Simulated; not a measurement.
**O-17 NMR of the central transition in K3NbHOF7**

Cell: a computed structure from the Materials Project (it need not be an observed phase).

Space group C2/c (No. 15); a = 8.8832, b = 14.3666, c = 7.0035 Å, β = 93.65°.

```csv
site,Wyckoff,site symmetry,x,y,z
K1,4e,2,0.5000,0.8406,0.7500
K3,8f,1,0.7706,0.9035,0.2856
Nb,4e,2,0.5000,0.3343,0.7500
H,4b,-1,0.5000,0.0000,0.5000
O,4e,2,0.5000,0.4588,0.7500
F13,4e,2,0.5000,0.1869,0.7500
F15,8f,1,0.7835,0.8179,0.6645
F19,8f,1,0.4523,0.3183,0.0243
F23,8f,1,0.6201,0.9741,0.9788
```

One atom of each set is listed; the run and its k-mesh use a cell of 26 atoms with edges of 8.45, 8.45, 7.00 Å.

The numbers come from a DFT calculation (r2SCAN, plane waves and PAW, scalar-relativistic, 500 eV cutoff, Γ-centred 3×3×3 k-points, Fermi–Dirac smearing 0.02 eV).

O-17 has I = 5/2 and Q = -25.58 mb (Pyykkö 2018); at 23.5 T its Larmor frequency is ν₀ = 135.7 MHz. Only the quadrupole interaction is simulated: positions count from each site's isotropic chemical shift, and J coupling is left out, as are shift anisotropy and dipolar coupling, which fast spinning averages.

Problem. Give C_Q, η, the quadrupolar product P_Q = |C_Q|(1 + η²/3)^½, the second-order isotropic shift and the breadth of the pattern (fast magic-angle spinning) for each O site.

Solution. 

```csv
site,first shell,C_Q (MHz),η,P_Q (MHz),δ_QIS (ppm),breadth (kHz)
O,1 Nb at 1.79 Å; also 2 K at 2.86 Å,2.97,0.05,2.97,-2.88,0.850
```

δ_QIS = −(ν_Q²/30ν₀²)[I(I+1) − 3/4](1 + η²/3) × 10⁶ ppm with ν_Q = 3|C_Q|/[2I(2I−1)]; it falls as 1/B₀² in ppm, and the breadth as 1/B₀ in kHz.

At O V_zz points along its bond to Nb (within 1°).

The largest force is 1.8 eV/Å, so the atoms aren't at the calculated equilibrium and relaxing them would move these values. Without spin–orbit coupling (the program notes it for Nb) the gradients can shift by some per cent, and by up to a factor of two, as the program warns.

A run of the calculation behind this (26 atoms in its input) took 60 s (wall time) on one thread of Intel Xeon 6975P-C (Granite Rapids), with a peak memory of 1.9 GiB. The command was `dft run input.yaml --threads 1 --pin off --max-ram 2560MiB --backend cpu --events-out ev --progress --plain --runs-dir out`. The host was shared, and the program was a development build.
